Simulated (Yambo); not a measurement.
# ZrSe2 (P-3m1) in Yambo: notebook

One crystal, ZrSe2, is run at these levels: PBE; tasks: G0W0 quasiparticle levels, optical spectrum by the Bethe-Salpeter equation.

Everything below comes from runs of Yambo 5.3.0. Logs are shortened: lines on timing, memory, paths and dates and some standing lists are left out, and cuts for length are marked.

**Experimental background.**

“Stress-Tuned Optical Transitions in Layered 1T-MX2 (M= Hf, Zr, Sn; X= S, Se) Crystals”, 2022, arxiv:2210.12074 quotes, for a bulk crystal of ZrSe2: band gap 1.2 eV (indirect).

The results are compared with them further down.

## (1) The crystal as given

It takes space group P-3m1 (No. 164, trigonal). Conventional cell: a = 3.798 Å, b = 3.798 Å, c = 6.192 Å, α = 90.00°, β = 90.00°, γ = 120.00°. Zr (site symmetry -3m) has 6 Se at 2.68 Å as nearest neighbours. Se (site symmetry 3m) is surrounded by 3 Zr at 2.68 Å.

## (2) G0W0 quasiparticle levels, PBE

File g0w00.in:

```
gw0
dyson
el_el_corr
rim_cut
HF_and_locXC
ppa
em1d
RandQpts= 1000000
RandGvec= 50 RL
EXXRLvcs= 86 Ry
VXCRLvcs= 86 Ry
Chimod= "HARTREE"
% BndsRnXp
 1 | 62 |
%
NGsBlkXp= 8 Ry
% LongDrXp
 1 | 1 | 1 |
%
PPAPntXp= 27.21138 eV
% GbndRnge
 1 | 62 |
%
GTermKind= "BG"
DysSolver= "n"
ExtendOut
% QPkrange
 1 | 1 | 22 | 23 |
 12 | 12 | 22 | 23 |
%
```

File scf.in:

```
&CONTROL
  calculation = 'scf'
  prefix = 'pwscf'
  outdir = './tmp'
  pseudo_dir = './pseudo'
/
&SYSTEM
  ibrav = 0
  nat = 3
  ntyp = 2
  ecutwfc = 86
  nbnd = 31
  occupations = 'smearing'
  smearing = 'fd'
  degauss = 0.00367493
  force_symmorphic = .true.
/
&ELECTRONS
  conv_thr = 6d-10
  electron_maxstep = 120
  mixing_beta = 0.5
/
ATOMIC_SPECIES
Zr    91.2240 Zr.upf
Se    78.9710 Se.upf
CELL_PARAMETERS angstrom
   3.7980000000    0.0000000000    0.0000000000
  -1.8990000000    3.2891644836    0.0000000000
   0.0000000000    0.0000000000    6.1920000000
ATOMIC_POSITIONS angstrom
Zr     0.0000000000    0.0000000000    0.0000000000
Se     1.8990000002    1.0963881611    4.6440000000
Se    -0.0000000002    2.1927763225    1.5480000000
K_POINTS automatic
12 12 6 0 0 0
```

File nscf.in:

```
&CONTROL
  calculation = 'nscf'
  prefix = 'pwscf'
  outdir = './tmp'
  pseudo_dir = './pseudo'
/
&SYSTEM
  ibrav = 0
  nat = 3
  ntyp = 2
  ecutwfc = 86
  nbnd = 62
  occupations = 'fixed'
  force_symmorphic = .true.
/
&ELECTRONS
  conv_thr = 1d-08
  diago_full_acc = .true.
  diago_thr_init = 1d-06
/
ATOMIC_SPECIES
Zr    91.2240 Zr.upf
Se    78.9710 Se.upf
CELL_PARAMETERS angstrom
   3.7980000000    0.0000000000    0.0000000000
  -1.8990000000    3.2891644836    0.0000000000
   0.0000000000    0.0000000000    6.1920000000
ATOMIC_POSITIONS angstrom
Zr     0.0000000000    0.0000000000    0.0000000000
Se     1.8990000002    1.0963881611    4.6440000000
Se    -0.0000000002    2.1927763225    1.5480000000
K_POINTS automatic
6 6 4 0 0 0
```

Potentials or basis: PseudoDojo 0.4.1 SR PBE standard.

Run with:

```
$ OMP_NUM_THREADS=1 pw.x -in scf.in > scf.out
$ OMP_NUM_THREADS=1 pw.x -in nscf.in > nscf.out
$ cd tmp/pwscf.save; p2y; mv SAVE ../..; cd ../..
$ OMP_NUM_THREADS=1 yambo
$ OMP_NUM_THREADS=1 yambo -F g0w00.in -J g0w00 -C g0w00_out
```

Yambo's report:

```text
[... sections 02.01 to 02.04 as in the set-up run ...]

  [02.05] Energies & Occupations
  ==============================

  [X] === General ===
  [X] Electronic Temperature                        :  0.000000  0.000000 [eV K]
  [X] Bosonic    Temperature                        :  0.000000  0.000000 [eV K]
  [X] Finite Temperature mode                       : no
  [X] El. density                                   :  0.56883E+24 [cm-3]
  [X] Fermi Level                                   :  9.093510 [eV]

  [X] === Gaps and Widths ===
  [X] Conduction Band Min                           :  0.371959 [eV]
  [X] Valence Band Max                              :  0.000000 [eV]
  [X] Filled Bands                                  :  22
  [X] Empty Bands                                   :   23   62
  [X] Direct Gap                                    :  1.048965 [eV]
  [X] Direct Gap localized at k                     :  1
  [X] Indirect Gap                                  :  0.371959 [eV]
  [X] Indirect Gap between kpts                     :   1  12
  [X] Last valence band width                       :  2.025963 [eV]
  [X] 1st conduction band width                     :  1.386276 [eV]

 [03] Transferred momenta grid and indexing
 ==========================================

 IBZ Q-points                                      :  24
 BZ  Q-points                                      :  144

 K/Q-points units:
 rlu = crystal or reduced units; cc = cartesian coordinates; iku = interal k-units

 Q [ 1]         [rlu]:  0.000000  0.000000  0.000000
 Q [ 2]         [rlu]:  0.000000  0.000000  0.250000
 Q [ 3]         [rlu]:  0.000000  0.000000 -0.500000
 Q [ 4]         [rlu]: -0.13450E-16  0.16667       0.0000
 Q [ 5]         [rlu]: -0.13450E-16  0.16667      0.25000
 Q [ 6]         [rlu]: -0.13450E-16  0.16667     -0.50000
 Q [ 7]         [rlu]: -0.26899E-16  0.33333       0.0000
 Q [ 8]         [rlu]: -0.26899E-16  0.33333      0.25000
 Q [ 9]         [rlu]: -0.26899E-16  0.33333     -0.50000
 Q [10]         [rlu]:  0.40349E-16 -0.50000       0.0000
 Q [11]         [rlu]:  0.40349E-16 -0.50000      0.25000
 Q [12]         [rlu]:  0.40349E-16 -0.50000     -0.50000
 Q [13]         [rlu]:  0.166667  0.166667  0.000000
 Q [14]         [rlu]:  0.166667  0.166667  0.250000
 Q [15]         [rlu]:  0.166667  0.166667 -0.500000
 Q [16]         [rlu]:  0.166667  0.333333  0.000000
 Q [17]         [rlu]:  0.166667  0.333333  0.250000
 Q [18]         [rlu]:  0.166667  0.333333 -0.500000
 Q [19]         [rlu]:  0.333333  0.333333  0.000000
 Q [20]         [rlu]:  0.333333  0.333333  0.250000
 Q [21]         [rlu]:  0.333333  0.333333 -0.500000
 Q [22]         [rlu]: -0.13450E-16  0.16667     -0.25000
 Q [23]         [rlu]: -0.26899E-16  0.33333     -0.25000
 Q [24]         [rlu]: -0.166667  0.500000 -0.250000

 [04] Coloumb potential Random Integration (RIM)
 ===============================================

  [04.01] RIM initialization
  ==========================

[... 163 lines left out ...]

  Corrections @ K [12] :  [eV]
 <22|nlXC|22> = -17.00098  0.70648E-17 <22|lXC|22> = -13.48961 -0.11146E-22
 <23|nlXC|23> = -8.572531 -0.50578E-18 <23|lXC|23> = -12.82723  0.37753E-15

 [08] Dyson equation: Newton solver
 ==================================

 [WARNING] Response block size in GW reduced to 209     RL (4115    mHa)

  [08.01] G0W0 (W PPA)
  ====================

  [  GW  ] Bands range     :    1   62
  [GW/PPA] G damping       :  0.100000 [eV]

  QP @ state[ 1 ] K range:  1  1
  QP @ state[ 1 ] b range:  22  23
  QP @ state[ 2 ] K range:  12  12
  QP @ state[ 2 ] b range:  22  23
[... 83 lines left out ...]
   :: Time ordering fails/rest    :  0.499640
   :: Mean rel dev of PP cond     :  0.332580
   Current Q-pt index             :  22
   :: PP condition fails/total    :  0.332502
   :: Time ordering fails/rest    :  0.507871
   :: Mean rel dev of PP cond     :  0.332489
   Current Q-pt index             :  23
   :: PP condition fails/total    :  0.331036
   :: Time ordering fails/rest    :  0.505390
   :: Mean rel dev of PP cond     :  0.331028
   Current Q-pt index             :  24
   :: PP condition fails/total    :  0.329983
   :: Time ordering fails/rest    :  0.502477
   :: Mean rel dev of PP cond     :  0.329973

  [08.02] QP properties and I/O
  =============================

  Legend (energies in eV)
  - B  : Band       - Eo  : bare energy
  - E  : QP energy  - Z   : Renormalization factor
  - So : Sc(Eo)     - S   : Sc(E)
  - dSp: Sc derivative precision

  - lXC: Local XC (Perdew, Burke & Ernzerhof(X)+Perdew, Burke & Ernzerhof(C))
  -nlXC: non-Local XC (Hartree-Fock)

  QP [eV] @ K [1] (iku):  0.000000  0.000000  0.000000
   B=22 Eo=  0.00 E= -1.02 E-Eo= -1.02 Re(Z)=0.79 Im(Z)=-0.147782E-2 nlXC= -17.1422 lXC= -13.9569 So=  1.89260
   B=23 Eo=  1.05 E=  1.59 E-Eo=  0.54 Re(Z)=0.78 Im(Z)=-0.163890E-2 nlXC= -8.72851 lXC= -13.8450 So= -4.42542

  QP [eV] @ K [12] (iku):  0.000000 -0.500000 -0.500000
   B=22 Eo= -0.98 E= -2.00 E-Eo= -1.02 Re(Z)=0.79 Im(Z)=-0.158291E-2 nlXC= -17.0010 lXC= -13.4896 So=  2.21183
   B=23 Eo=  0.37 E=  0.74 E-Eo=  0.37 Re(Z)=0.79 Im(Z)=-0.153844E-2 nlXC= -8.57253 lXC= -12.8272 So= -3.78831

  [WR./g0w00//ndb.QP]-------------------------------------------------------------
   Lattice constants                                :   7.17718   6.21562  11.70118
   Coulomb cutoff potential                         : none
   Electronic Temperature                           :  0.000000 [K]
   Bosonic    Temperature                           :  0.000000 [K]
   Green`s function   energies                      : Perdew, Burke & Ernzerhof(X)+Perdew, Burke & Ernzerhof(C)
   wavefunctions                                    : Perdew, Burke & Ernzerhof(X)+Perdew, Burke & Ernzerhof(C)
   PPA    diel. fun.  energies                      : Perdew, Burke & Ernzerhof(X)+Perdew, Burke & Ernzerhof(C)
   wavefunctions                                    : Perdew, Burke & Ernzerhof(X)+Perdew, Burke & Ernzerhof(C)
   QP tot states                                    :   4
   GW solver                                        : Newton
   GW approximation                                 : PPA
   PPA imaginary Energy                             :  27.21138 ev
   RIM G`s                                          :   55
   RIM random pts                                   :  1000000
   dS/dw steps                                      :  2
   dS/dw step                                       :  0.100000 ev
   X G`s                                            :  209 used
   X G`s                                            :  209 disk
   X bands                                          :    1   62
   X poles                                          :  100.0000 o/o
   X e/h E range                                    : -1.000000 -1.000000 ev
   X Hxc Kernel                                     : HARTREE
   X BZ energy Double Grid                          : no
   X Optical Averaged directions                    : none
   Sc/G bands                                       :    1   62
   Sc/G damping                                     :  0.100000 ev
   Sc bands terminator                              : yes
   Sc terminator kind                               : BG
   Sc Terminator pole                               :  40.81708
   Sx RL components                                 :   7055

   QP @ state[ 1 ] K range                          :  1  1
   QP @ state[ 1 ] b range                          :  22  23
   QP @ state[ 2 ] K range                          :  12  12
   QP @ state[ 2 ] b range                          :  22  23
   GF energies kind                                 : Perdew, Burke & Ernzerhof(X)+Perdew, Burke & Ernzerhof(C)
   GF WF`s kind                                     : Perdew, Burke & Ernzerhof(X)+Perdew, Burke & Ernzerhof(C)
   Xs energies kind                                 : Perdew, Burke & Ernzerhof(X)+Perdew, Burke & Ernzerhof(C)
   Xs WF`s kind                                     : Perdew, Burke & Ernzerhof(X)+Perdew, Burke & Ernzerhof(C)
```

r_setup:

```text
[02] CORE Variables Setup
 =========================

  [02.01] Unit cells
  ==================

  Cell kind             :  HCP
  Atoms in the cell     :  Zr  Se
  number of Zr atoms    :  1
  number of Se atoms    :  2

[... 542 lines left out ...]
  =================

   [03.01.01] Sigma indexes
   ========================

   [WR./SAVE//ndb.kindx]-----------------------------------------------------------
    Fragmentation                                    : no
    Polarization last K ( bz)                        :  144
    Polarization last K (ibz)                        :  24
    QP states                                        :   1  24
    X grid is uniform                                : yes
    Grids (string)                                   :  X S
    Grids (int-vector)                               :  1  0  0  1
```

Wall time 36 min (1 thread of Arm Neoverse V1, shared host); peak memory 0.76 GiB.

What came out:

| Property | Result |
| --- | --- |
| Band gap on the k mesh, mean-field level | 0.37 eV, indirect (least direct gap 1.05 eV) |
| Quasiparticle gap | 1.76 eV |
| Least direct quasiparticle gap | 2.61 eV |
| Quasiparticle gap at Γ | 2.61 eV |
| Band gap of the same states before the correction | 0.37 eV |

Quasiparticle terms (eV):
```csv
k point,band,Kohn-Sham level,Vxc,Σx,Σc,Z,result
"(0.000, 0.000, 0.000)",22,0.00,-13.96,-17.14,1.89,0.79,-1.02
"(0.000, 0.000, 0.000)",23,1.05,-13.85,-8.73,-4.43,0.78,1.59
"(0.000, -0.500, -0.500)",22,-0.98,-13.49,-17.00,2.21,0.79,-2.00
"(0.000, -0.500, -0.500)",23,0.37,-12.83,-8.57,-3.79,0.79,0.74
```

Caveat: the potentials hold a filled d shell without the s and p states of that shell, which can shift GW gaps by tenths of an eV, either way; the screening block or the number of bands is too small for a converged GW gap; this version prints the column dSc/dw multiplied by 27.2; the terminator is approximate in this version, by hundredths of an eV.

## (3) Optical spectrum by the Bethe-Salpeter equation, PBE

File bse1.in:

```
optics
bse
bss
rim_cut
em1s
RandQpts= 1000000
RandGvec= 50 RL
Chimod= "HARTREE"
% BndsRnXs
 1 | 62 |
%
NGsBlkXs= 5 Ry
% LongDrXs
 1 | 1 | 1 |
%
BSKmod= "SEX"
BSEmod= "retarded"
BSSmod= "d"
% BSEQptR
 1 | 1 |
%
% BSEBands
 21 | 24 |
%
BSENGexx= 30 Ry
BSENGBlk= 5 Ry
% BEnRange
 0 | 10 | eV
%
% BDmRange
 0.2 | 0.2 | eV
%
BEnSteps= 300
% BLongDir
 1 | 1 | 1 |
%
BSEprop= "abs"
WRbsWF
% KfnQP_E
 1.56 | 1.0 | 1.0 |
%
```

scf.in is that of step 2.

nscf.in is that of step 2.

Potentials or basis: PseudoDojo 0.4.1 SR PBE standard.

Run with:

```
$ OMP_NUM_THREADS=1 pw.x -in scf.in > scf.out
$ OMP_NUM_THREADS=1 pw.x -in nscf.in > nscf.out
$ cd tmp/pwscf.save; p2y; mv SAVE ../..; cd ../..
$ OMP_NUM_THREADS=1 yambo
$ mkdir -p bse1; ln -s $PWD/g0w00/ndb.RIM bse1/
$ OMP_NUM_THREADS=1 yambo -F bse1.in -J bse1 -C bse1_out
$ OMP_NUM_THREADS=1 ypp -J bse1 -C bse1_out -e s -b 1
```

Yambo's report:

```text
[... sections 02.01 to 02.04 as in the set-up run ...]

  [02.05] Energies & Occupations
  ==============================

  [X] === General ===
  [X] Electronic Temperature                        :  0.000000  0.000000 [eV K]
  [X] Bosonic    Temperature                        :  0.000000  0.000000 [eV K]
  [X] Finite Temperature mode                       : no
  [X] El. density                                   :  0.56883E+24 [cm-3]
  [X] Fermi Level                                   :  9.093510 [eV]

  [X] === Gaps and Widths ===
  [X] Conduction Band Min                           :  0.371959 [eV]
  [X] Valence Band Max                              :  0.000000 [eV]
  [X] Filled Bands                                  :  22
  [X] Empty Bands                                   :   23   62
  [X] Direct Gap                                    :  1.048965 [eV]
  [X] Direct Gap localized at k                     :  1
  [X] Indirect Gap                                  :  0.371959 [eV]
  [X] Indirect Gap between kpts                     :   1  12
  [X] Last valence band width                       :  2.025963 [eV]
  [X] 1st conduction band width                     :  1.386276 [eV]

 [03] Transferred momenta grid and indexing
 ==========================================

 [BZ sampling] Q-grid is User defined and/or read from the database

 IBZ Q-points                                      :  24
 BZ  Q-points                                      :  144

 K/Q-points units:
[... 424 lines left out ...]
     [SOC] Perturbative SOC                           : no
     [K] Kernel long-range exchange                   : BAR

    [08.01.05.03] Wave-Function Phases
    ==================================

    [BSE] WF phases found       :  74.47917 [o/o]

   [08.01.06] BSE solver(s) @q1
   ============================

   [08.01.07] Diago Solver @q1
   ===========================

   [WR./bse1//ndb.BS_diago_Q1]-----------------------------------------------------
    BS kernel          energies                      : Perdew, Burke & Ernzerhof(X)+Perdew, Burke & Ernzerhof(C)+ user defined corrections @E
    [K] Identifier                                   :   6840
    [K] Dimension                                    :   576
    [K] Bands                                        :  21  24
    [K] Exchange                                     : yes [res]
    [K] Correlation                                  : yes [res]
    [K] Kernel`s coupling                            : no
    [K] Exchange                                     : no [cpl]
    [K] Correlation                                  : no [cpl]
    [K] W interaction is bare                        : no
    [K] ALDA kernel in R-space                       : no
    [K] RL vectors                                   :  1461 [exchange]
    [K] RL vectors                                   :  111 [correlation]
    [K] E/h energy range                             : -1.000000 -1.000000 [eV]
    [K] Coupling range                               :  100.0000  100.0000 [o/o]
    [W] Interaction is diagonal                      : no
    [W] Matrix size                                  :  111
    [W] Bands                                        :    1   62
    [W] e/h energy range                             : -1.000000 -1.000000 [eV]
    [W] Poles                                        :  100.0000 [o/o]
    [W] RL vectors in the sum                        :   8581
    [W] [r,Vnl] included                             : yes
    [W] Field direction                              :  0.577350E-5  0.577350E-5  0.577350E-5
    [W] Coulomb Cutoff                               : none
    [W] Hxc Kernel                                   : HARTREE
    [RIM] RL components                              :   55 [col]
    [RIM] Random points                              :  1000000 [col]
    [SOC] Perturbative SOC                           : no
    [K] Kernel long-range exchange                   : BAR
    [BSS] Eigenstates included                       : yes
    [BSS] Field direction                            :  0.577350E-5  0.577350E-5  0.577350E-5
    [BSS] Eigenstates computed                       :   576
    [BSS] Number of BSE matrices                     :  1
```

o-bse1.exc_qpt1_E_sorted:

```text
# [K] Identifier                                  :   6840
# [K] Dimension                                   :   576
# [K] Bands                                       :  21  24
# [K] Exchange                                    : yes [res]
# [K] Correlation                                 : yes [res]
# [K] Kernel`s coupling                           : no
# [K] Exchange                                    : no [cpl]
# [K] Correlation                                 : no [cpl]
[... 29 lines left out ...]
#
     2.50275874        0.950058452E-2      1.00000000
     2.50276459        0.203763064E-2      2.00000000
     2.50349852        0.127275228         3.00000000
     2.51010739        0.458789349         4.00000000
     2.57926928        0.135671931         5.00000000
     2.58440910        0.333243382         6.00000000
[... 34 lines left out ...]
     3.07770590        0.172889962E-3      41.0000000
     3.09129237         1.00000000         42.0000000
[... 536 further lines ...]
```

Wall time 32 min (1 thread of Arm Neoverse V1, shared host); peak memory 0.75 GiB.

What came out:

* Band gap on the k mesh, mean-field level: 0.37 eV, indirect (least direct gap 1.05 eV)
* Exciton binding energy: 0.11 eV
* Lowest exciton energy: 2.50 eV
* Lowest bright exciton energy: 2.50 eV

Dielectric function (along the field direction of the input):
```csv
energy (eV),real part,imaginary part
0.27,7.28,0.07
0.77,7.66,0.25
1.27,8.58,0.54
1.77,10.57,1.30
2.31,15.89,6.20
2.81,10.30,17.12
3.31,-7.99,14.96
3.85,-5.15,5.12
4.35,-3.41,2.36
4.85,-1.79,2.94
5.38,-2.35,1.94
5.89,-2.24,1.40
6.39,-1.66,0.43
6.92,-0.98,0.19
7.42,-0.60,0.13
7.93,-0.33,0.09
8.46,-0.12,0.07
8.96,0.03,0.05
9.46,0.15,0.04
10.00,0.25,0.03
```

Lowest exciton energies (eV): 2.50, 2.50, 2.50, 2.51, 2.58, 2.58, 2.64, 2.64

Excitons:
```csv
energy (eV),strength (relative to the strongest)
2.503,0.0095
2.503,0.002
2.503,0.13
2.510,0.46
2.579,0.14
2.584,0.33
2.642,0.015
2.643,0.047
2.655,0.019
2.655,0.0039
2.660,4.1e-09
2.660,2.4e-09
```

Caveat: the scissor is the correction of the direct gap in an earlier G0W0 run on the same states; exciton energies and binding change strongly with the k mesh and aren't converged on this one; spectra need much finer meshes, so this one isn't converged.

(Part 1 of 2 ends here.)
